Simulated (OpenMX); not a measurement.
# Ge (P6_3/mmc) in OpenMX: reference runs

How does Ge come out in PBE? The cell is run as given and disturbed.

All numbers are computed with OpenMX 3.8.5; they aren't measurements. Logs are shortened: lines on timing, memory, paths and dates and some standing lists are left out, and cuts for length are marked.

## Step 1: Starting point

Symmetry: P6_3/mmc, No. 194, hexagonal system. The conventional cell has a = 3.998 Å, b = 3.998 Å, c = 6.599 Å, α = 90.00°, β = 90.00°, γ = 120.00°. Ge (site symmetry 3m) has 4 Ge at 2.45 to 2.47 Å as nearest neighbours.

This isn't the form of Ge at room conditions, which is diamond.

## Step 2: Single point, PBE

Input file Ge.dat:

```
System.CurrrentDirectory             ./
System.Name                          Ge
DATA.PATH                            ./DFT_DATA13
level.of.stdout                      1
level.of.fileout                     0
Species.Number                       1
<Definition.of.Atomic.Species
  Ge  Ge7.0-s3p2d2           Ge_PBE13
Definition.of.Atomic.Species>

Atoms.Number                         4
Atoms.SpeciesAndCoordinates.Unit     FRAC
<Atoms.SpeciesAndCoordinates
    1  Ge    0.3333333333    0.6666666667    0.9370987500   2.000  2.000
    2  Ge    0.6666666667    0.3333333333    0.4370987500   2.000  2.000
    3  Ge    0.3333333333    0.6666666667    0.5629012500   2.000  2.000
    4  Ge    0.6666666667    0.3333333333    0.0629012500   2.000  2.000
Atoms.SpeciesAndCoordinates>

Atoms.UnitVectors.Unit               Ang
<Atoms.UnitVectors
     3.9975858431    0.0000000000    0.0000000000
    -1.9987929216    3.4620108940    0.0000000000
     0.0000000000    0.0000000000    6.5993779500
Atoms.UnitVectors>

scf.XcType                           GGA-PBE
scf.SpinPolarization                 off
scf.ElectronicTemperature            580.226
scf.energycutoff                     300.0
scf.maxIter                          100
scf.EigenvalueSolver                 band
scf.Kgrid                            9 9 5
scf.Mixing.Type                      rmm-diisk
scf.Init.Mixing.Weight               0.05
scf.Min.Mixing.Weight                0.001
scf.Max.Mixing.Weight                0.3
scf.Mixing.History                   25
scf.Mixing.StartPulay                8
scf.criterion                        1.0e-8
scf.stress.tensor                    on
MD.Type                              nomd
```

Potentials or basis: OpenMX 2013 PBE set, Ge7.0-s3p2d2, grid cutoff 300 Ry.

On the command line:

```console
> openmx Ge.dat -nt 1 > Ge.std
```

Ge.out:

```text
Required cutoff energy (Ryd) for 3D-grids = 300.0000
      Used cutoff energy (Ryd) for 3D-grids = 298.8479, 298.8479, 310.9511
  Num. of grids of a-, b-, and c-axes = 36, 36, 70

  Num.Grid1.    36
  Num.Grid2.    36
  Num.Grid3.    70

  Cell_Volume =    616.347639808836 (Bohr^3)
  GridVol     =      0.006793955465 (Bohr^3)
  Cell vectors (bohr) of the grid cell (gtv)
    gtv_a =  0.209842829424,  0.000000000000,  0.000000000000
    gtv_b = -0.104921414715,  0.181729221087,  0.000000000000
    gtv_c =  0.000000000000,  0.000000000000,  0.178157371722
    |gtv_a| =  0.209842829424
    |gtv_b| =  0.209842829429
    |gtv_c| =  0.178157371722

***********************************************************

***********************************************************
                  SCF history at MD= 1
***********************************************************

   SCF=   1  NormRD=  1.000000000000  Uele= -6.014168372443
   SCF=   2  NormRD=  0.584453854652  Uele= -6.007807121523
   SCF=   3  NormRD=  0.543895006568  Uele= -6.001167457442
   SCF=   4  NormRD=  0.394770204369  Uele= -5.975787668999
   SCF=   5  NormRD=  0.286705224868  Uele= -5.956186818868
   SCF=   6  NormRD=  0.208438059637  Uele= -5.941219148207
   SCF=   7  NormRD=  0.151737384310  Uele= -5.929853079155
   SCF=   8  NormRD=  0.110630133407  Uele= -5.921243746260
   SCF=   9  NormRD=  0.005370683084  Uele= -5.896126890739
   SCF=  10  NormRD=  0.000557530096  Uele= -5.893837498606
   SCF=  11  NormRD=  0.000228859078  Uele= -5.894016398797
   SCF=  12  NormRD=  0.000038910417  Uele= -5.894116967105
   SCF=  13  NormRD=  0.000008558121  Uele= -5.894132989055
   SCF=  14  NormRD=  0.000001466389  Uele= -5.894136694767
   SCF=  15  NormRD=  0.000000464122  Uele= -5.894137219528
   SCF=  16  NormRD=  0.000000092473  Uele= -5.894137416070
   SCF=  17  NormRD=  0.000000001714  Uele= -5.894137465769
   SCF=  18  NormRD=  0.000000002071  Uele= -5.894137466027

***********************************************************
        Total energy (Hartree) at MD = 1
***********************************************************

  Uele.         -5.894137466027

  Ukin.          5.759165378244
  UH0.        -255.876538407583
  UH1.           0.016327203324
  Una.          -7.517233900384
  Unl.           2.444242911638
  Uxc0.         -5.098571026863
  Uxc1.         -5.098571026863
  Ucore.       244.795327126538
  Uhub.          0.000000000000
  Ucs.           0.000000000000
  Uzs.           0.000000000000
  Uzo.           0.000000000000
  Uef.           0.000000000000
  UvdW           0.000000000000
  Utot.        -20.575851741948

  Note:
[... 19 lines left out ...]
  (see also PRB 72, 045121(2005) for the energy contributions)

  Chemical potential (Hartree)      -0.157953267179

***********************************************************
           Eigenvalues (Hartree) of SCF KS-eq.
***********************************************************

   Chemical Potential (Hatree) =  -0.15795326717949
   Number of States            =  16.00000000000009
   Eigenvalues
              Up-spin           Down-spin

   kloop=0
   k1=  -0.44444 k2=  -0.44445 k3=  -0.40000

    1   -0.53893576176401  -0.53893576176401
    2   -0.52275834348599  -0.52275834348599
    3   -0.45913358572351  -0.45913358572351
    4   -0.44082802491148  -0.44082802491148
    5   -0.28877463984226  -0.28877463984226
    6   -0.26612738466759  -0.26612738466759
    7   -0.25810999131856  -0.25810999131856
    8   -0.23316545216799  -0.23316545216799
    9   -0.13073225286192  -0.13073225286192
   10   -0.10601338455600  -0.10601338455600
   11   -0.06024365317087  -0.06024365317087
   12   -0.04929092266890  -0.04929092266890
   13    0.01453773021845   0.01453773021845
   14    0.07803898002431   0.07803898002431
   [... 62 higher levels ...]

   kloop=1
   k1=  -0.44444 k2=  -0.44445 k3=  -0.20000

    1   -0.54983191883639  -0.54983191883639
    2   -0.50625499819492  -0.50625499819492
    3   -0.47060650143114  -0.47060650143114
    4   -0.42068927004410  -0.42068927004410
    5   -0.31406064743008  -0.31406064743008
    6   -0.28249047787519  -0.28249047787519
    7   -0.25142208966796  -0.25142208966796
    8   -0.24386050831806  -0.24386050831806
    9   -0.10109014585940  -0.10109014585940
   10   -0.10046876569111  -0.10046876569111
   11   -0.03529004804932  -0.03529004804932
   12   -0.01818786605441  -0.01818786605441
   13   -0.00963247547722  -0.00963247547722
   14    0.06407071438970   0.06407071438970
   [... 62 higher levels ...]

   [... 200 further k-points ...]

   kloop=202
   k1=   0.00000 k2=  -0.00000 k3=   0.00000

    1   -0.62804095520802  -0.62804095520802
    2   -0.55513734555645  -0.55513734555645
    3   -0.43980669102931  -0.43980669102931
    4   -0.21409266147726  -0.21409266147726
    5   -0.21409060742118  -0.21409060742118
    6   -0.16470998244746  -0.16470998244746
    7   -0.16108006521624  -0.16108006521624
    8   -0.15933486917651  -0.15933486917651
    9   -0.15441838628068  -0.15441838628068
   10   -0.15440348870795  -0.15440348870795
   11   -0.07383118392730  -0.07383118392730
   12   -0.07375003761870  -0.07375003761870
   13   -0.05567369594627  -0.05567369594627
   14    0.01301262847949   0.01301262847949
   [... 62 higher levels ...]

***********************************************************
                   Mulliken populations
***********************************************************

  Total spin moment (muB)   0.000000000

                    Up spin      Down spin     Sum           Diff
      1   Ge      2.000000000  2.000000000   4.000000000   0.000000000
      2   Ge      2.000000000  2.000000000   4.000000000   0.000000000
      3   Ge      2.000000000  2.000000000   4.000000000   0.000000000
      4   Ge      2.000000000  2.000000000   4.000000000   0.000000000

 Sum of MulP: up   =     8.00000 down          =     8.00000
              total=    16.00000 ideal(neutral)=    16.00000

  Decomposed Mulliken populations

    1   Ge          Up spin      Down spin     Sum           Diff
            multiple
  s           0    0.803312729  0.803312729   1.606625458   0.000000000
   sum over m      0.803312729  0.803312729   1.606625458   0.000000000
  s           1    0.018464293  0.018464293   0.036928587   0.000000000
   sum over m      0.018464293  0.018464293   0.036928587   0.000000000
  s           2   -0.003483388 -0.003483388  -0.006966777   0.000000000
   sum over m     -0.003483388 -0.003483388  -0.006966777   0.000000000
   sum over m+mul  0.818293634  0.818293634   1.636587268   0.000000000
  px          0    0.370924742  0.370924742   0.741849483   0.000000000
  py          0    0.370908628  0.370908628   0.741817256   0.000000000
  pz          0    0.375616382  0.375616382   0.751232764   0.000000000
   sum over m      1.117449752  1.117449752   2.234899503   0.000000000
  px          1   -0.004048923 -0.004048923  -0.008097846   0.000000000
  py          1   -0.004029760 -0.004029760  -0.008059521   0.000000000
  pz          1   -0.005657692 -0.005657692  -0.011315383   0.000000000
   sum over m     -0.013736375 -0.013736375  -0.027472751   0.000000000
   sum over m+mul  1.103713376  1.103713376   2.207426753   0.000000000
  d3z^2-r^2   0    0.018903152  0.018903152   0.037806304   0.000000000
  dx^2-y^2    0    0.020707078  0.020707078   0.041414155   0.000000000
  dxy         0    0.020703004  0.020703004   0.041406009   0.000000000
  dxz         0    0.020225407  0.020225407   0.040450815   0.000000000
  dyz         0    0.020227915  0.020227915   0.040455829   0.000000000
   sum over m      0.100766556  0.100766556   0.201533112   0.000000000
  d3z^2-r^2   1   -0.006362931 -0.006362931  -0.012725862   0.000000000
  dx^2-y^2    1   -0.004240038 -0.004240038  -0.008480075   0.000000000
  dxy         1   -0.004241078 -0.004241078  -0.008482155   0.000000000
  dxz         1   -0.003965389 -0.003965389  -0.007930778   0.000000000
  dyz         1   -0.003964132 -0.003964132  -0.007928263   0.000000000
   sum over m     -0.022773566 -0.022773566  -0.045547133   0.000000000
   sum over m+mul  0.077992990  0.077992990   0.155985979   0.000000000

    2   Ge          Up spin      Down spin     Sum           Diff
            multiple
  s           0    0.803312729  0.803312729   1.606625458   0.000000000
   sum over m      0.803312729  0.803312729   1.606625458   0.000000000
  s           1    0.018464293  0.018464293   0.036928587   0.000000000
   sum over m      0.018464293  0.018464293   0.036928587   0.000000000
  s           2   -0.003483388 -0.003483388  -0.006966777   0.000000000
   sum over m     -0.003483388 -0.003483388  -0.006966777   0.000000000
   sum over m+mul  0.818293634  0.818293634   1.636587268   0.000000000
  px          0    0.370924741  0.370924741   0.741849482   0.000000000
  py          0    0.370908628  0.370908628   0.741817256   0.000000000
  pz          0    0.375616382  0.375616382   0.751232765   0.000000000
   sum over m      1.117449752  1.117449752   2.234899504   0.000000000
  px          1   -0.004048923 -0.004048923  -0.008097846   0.000000000
  py          1   -0.004029761 -0.004029761  -0.008059521   0.000000000
  pz          1   -0.005657692 -0.005657692  -0.011315383   0.000000000
   sum over m     -0.013736375 -0.013736375  -0.027472751   0.000000000
   sum over m+mul  1.103713376  1.103713376   2.207426753   0.000000000
  d3z^2-r^2   0    0.018903152  0.018903152   0.037806304   0.000000000
  dx^2-y^2    0    0.020707078  0.020707078   0.041414155   0.000000000
  dxy         0    0.020703004  0.020703004   0.041406009   0.000000000
  dxz         0    0.020225407  0.020225407   0.040450815   0.000000000
  dyz         0    0.020227915  0.020227915   0.040455829   0.000000000
   sum over m      0.100766556  0.100766556   0.201533112   0.000000000
[... 40 lines left out ...]
    4   Ge          Up spin      Down spin     Sum           Diff
            multiple
  s           0    0.803312729  0.803312729   1.606625458   0.000000000
   sum over m      0.803312729  0.803312729   1.606625458   0.000000000
  s           1    0.018464293  0.018464293   0.036928587   0.000000000
   sum over m      0.018464293  0.018464293   0.036928587   0.000000000
  s           2   -0.003483388 -0.003483388  -0.006966777   0.000000000
   sum over m     -0.003483388 -0.003483388  -0.006966777   0.000000000
   sum over m+mul  0.818293634  0.818293634   1.636587268   0.000000000
  px          0    0.370924742  0.370924742   0.741849483   0.000000000
  py          0    0.370908628  0.370908628   0.741817256   0.000000000
  pz          0    0.375616382  0.375616382   0.751232764   0.000000000
   sum over m      1.117449752  1.117449752   2.234899504   0.000000000
  px          1   -0.004048923 -0.004048923  -0.008097846   0.000000000
  py          1   -0.004029760 -0.004029760  -0.008059521   0.000000000
  pz          1   -0.005657692 -0.005657692  -0.011315383   0.000000000
   sum over m     -0.013736375 -0.013736375  -0.027472751   0.000000000
   sum over m+mul  1.103713376  1.103713376   2.207426753   0.000000000
  d3z^2-r^2   0    0.018903152  0.018903152   0.037806304   0.000000000
  dx^2-y^2    0    0.020707078  0.020707078   0.041414155   0.000000000
  dxy         0    0.020703004  0.020703004   0.041406009   0.000000000
  dxz         0    0.020225407  0.020225407   0.040450815   0.000000000
  dyz         0    0.020227915  0.020227915   0.040455829   0.000000000
   sum over m      0.100766556  0.100766556   0.201533112   0.000000000
  d3z^2-r^2   1   -0.006362931 -0.006362931  -0.012725862   0.000000000
  dx^2-y^2    1   -0.004240038 -0.004240038  -0.008480075   0.000000000
  dxy         1   -0.004241078 -0.004241078  -0.008482155   0.000000000
  dxz         1   -0.003965389 -0.003965389  -0.007930778   0.000000000
  dyz         1   -0.003964132 -0.003964132  -0.007928263   0.000000000
   sum over m     -0.022773566 -0.022773566  -0.045547133   0.000000000
   sum over m+mul  0.077992990  0.077992990   0.155985979   0.000000000

***********************************************************
       xyz-coordinates (Ang) and forces (Hartree/Bohr)
***********************************************************

<coordinates.forces
  4
    1    Ge    -0.00000   2.30801   6.18427  -0.000077217511  0.000012505947 -0.000717025823
    2    Ge     1.99879   1.15400   2.88458   0.000077224040 -0.000012509303 -0.000717025793
    3    Ge    -0.00000   2.30801   3.71480  -0.000077224041  0.000012509303  0.000717025810
    4    Ge     1.99879   1.15400   0.41511   0.000077217511 -0.000012505947  0.000717025806
coordinates.forces>

***********************************************************
       Fractional coordinates of the final structure
***********************************************************

     1     Ge     0.33333333330000   0.66666666670000   0.93709875000000
     2     Ge     0.66666666670000   0.33333333330000   0.43709875000000
     3     Ge     0.33333333330000   0.66666666670000   0.56290125000000
     4     Ge     0.66666666670000   0.33333333330000   0.06290125000000
```

It took 5.1 min on 1 thread of Intel Xeon Platinum 8488C (Sapphire Rapids), shared host; peak memory 0.73 GiB.

What came out:

- Free energy: -559.8986 eV
- Pressure: 4.7 GPa
- Largest force: 0.037 eV/Å
- Band gap on the k mesh: 0.08 eV, indirect (least direct gap 0.13 eV)

Forces on the atoms (eV/Å):
```
Ge  -0.004  0.001 -0.037
Ge   0.004 -0.001 -0.037
Ge  -0.004  0.001  0.037
Ge   0.004 -0.001  0.037
```

Levels at points of the mesh, in eV from the valence-band top:
```csv
k point,band 4,band 5,band 6,band 7,band 8,band 9,band 10,band 11,band 12,band 13
"(0.00, 0.00, 0.00)",-1.49,-1.49,-0.15,-0.05,0.00,0.13,0.13,2.33,2.33,2.82
```

Caveat: an odd mesh through Γ misses points on the zone boundary, where band edges often lie; the basis of atomic orbitals isn't converged, which shifts pressures, moduli and gaps. Expect the measured gap to be larger: semilocal functionals such as PBE lack the derivative discontinuity.

[end of part 1 of 2]
